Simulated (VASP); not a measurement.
Crystal: BaBiO3.

```
CELL_PARAMETERS angstrom
4.42811 0.00000 0.00000
0.00000 4.42811 0.00000
0.00000 0.00000 4.42811
ATOMIC_POSITIONS crystal
Ba 0.50000 0.50000 0.50000
Bi 0.00000 0.00000 0.00000
O 0.00000 0.50000 0.00000
O 0.50000 0.00000 0.00000
O 0.00000 0.00000 0.50000
```

The cell comes from a database or a generator and needn't be the stable form of this composition.

- Program: VASP 6.6.1
- Task: relaxation of cell and atoms
- Functional: LDA
- Potentials or basis: VASP PAW LDA potentials, release 64 (Ba_sv, Bi_d, O)
- Cutoff: 600 eV
- k mesh: 8 × 8 × 8
- Occupations: gaussian, width 0.03 eV
- Spin: no spin polarisation

At the start: pressure -7.8 GPa; volume 17.37 Å³/atom.

Task: Where does the relaxation end?

Result: Over 3 steps the energy falls by 31.5 meV/atom and the volume is 16.17 Å³/atom (-6.9 %); space group Pm-3m (No. 221, to 0.05 Å).

The path:
```csv
step,energy change (eV),largest force (eV/Å),pressure (GPa),volume (Å³)
1,0.0000,0.0000,-7.84,86.83
2,-0.0569,0.0000,8.02,76.58
3,-0.1577,0.0000,-0.06,80.86
```

Final structure:
```
Ba Bi O
1.0
     4.32427    0.00000    0.00000
     0.00000    4.32427    0.00000
     0.00000    0.00000    4.32427
Ba Bi O
1 1 3
Cartesian
  2.1621 2.1621 2.1621
  0.0000 0.0000 0.0000
  0.0000 2.1621 0.0000
  2.1621 0.0000 0.0000
  0.0000 0.0000 2.1621
```

Caveat: an odd number of electrons without spin polarisation forces a metal; a magnetic or distorted state may lie lower.

Time and hardware: the LDA cell relaxation behind this (5 atoms in its input) took 2.1 min of wall time on one MPI rank of Intel Xeon Platinum 8488C (Sapphire Rapids). Command: `mpirun -np 1 vasp_std > vasp.out`. The host was shared with other jobs.
